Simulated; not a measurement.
**PbO (Litharge): band structure with PBE**

Crystal: PbO (Litharge).

```
Pb O
1.0
     3.99000    0.00000    0.00000
     0.00000    3.99000    0.00000
     0.00000    0.00000    5.01000
Pb O
2 2
Direct
  0.50000 0.00000 0.76000
  0.00000 0.50000 0.24000
  0.50000 0.50000 0.00000
  0.00000 0.00000 0.00000
```

```
Program                             : unnamed code
Task                                : band structure
Functional                          : PBE
Potentials or basis                 : built-in PAW
Cutoff                              : 420 eV (not typed: the program's choice for these potentials)
k mesh                              : 5 × 5 × 5
Occupations                         : fermi-dirac, width 0.05 eV
Spin                                : spin-orbit coupling, no magnetisation
Path                                : [["G", "X", "M", "G", "Z", "R", "A", "Z"], ["X", "R"], ["M", "A"]]
Points for each segment of the path : 14
```

| Property | Result |
| --- | --- |
| Pressure | 2.8 GPa |
| Largest force | 0.026 eV/Å |
| Band gap along the path | 1.11 eV, indirect (least direct gap 2.14 eV) |

Forces in eV/Å, atoms in the order of the input:
```
Pb   0.000  0.000 -0.026
Pb   0.000  0.000  0.026
O    0.000  0.000  0.000
O    0.000  0.000  0.000
```

Stress tensor (GPa, compression positive):
```
3.01 0.00 0.00
0.00 3.01 0.00
0.00 0.00 2.31
```

Levels at the corners of the path, in eV from the valence-band top:
| point | band 37 | band 38 | band 39 | band 40 | band 41 | band 42 | band 43 | band 44 |
| --- | --- | --- | --- | --- | --- | --- | --- | --- |
| Γ | -1.56 | -1.56 | 0.00 | 0.00 | 2.24 | 2.24 | 4.41 | 4.41 |
| X | -1.67 | -1.67 | -1.67 | -1.67 | 3.27 | 3.27 | 3.27 | 3.27 |
| M | -1.03 | -1.03 | -1.03 | -1.03 | 1.11 | 1.11 | 1.11 | 1.11 |
| Γ | -1.56 | -1.56 | 0.00 | 0.00 | 2.24 | 2.24 | 4.41 | 4.41 |
| Z | -1.58 | -1.58 | -0.98 | -0.98 | 1.83 | 1.83 | 3.54 | 3.54 |
| R | -1.02 | -1.02 | -1.02 | -1.02 | 2.97 | 2.97 | 2.97 | 2.97 |
| A | -1.03 | -1.03 | -1.03 | -1.03 | 3.24 | 3.24 | 3.24 | 3.24 |
| Z | -1.58 | -1.58 | -0.98 | -0.98 | 1.83 | 1.83 | 3.54 | 3.54 |
| X | -1.67 | -1.67 | -1.67 | -1.67 | 3.27 | 3.27 | 3.27 | 3.27 |
| R | -1.02 | -1.02 | -1.02 | -1.02 | 2.97 | 2.97 | 2.97 | 2.97 |
| M | -1.03 | -1.03 | -1.03 | -1.03 | 1.11 | 1.11 | 1.11 | 1.11 |
| A | -1.03 | -1.03 | -1.03 | -1.03 | 3.24 | 3.24 | 3.24 | 3.24 |

Run time: 93 s on 2 threads of Intel(R) Xeon(R) Processor @ 2.50GHz (Skylake/Cascade Lake) (shared host), peak memory 0.76 GiB.

Caveat: the pressure holds a Pulay correction of +0.3 GPa for the finite cutoff.
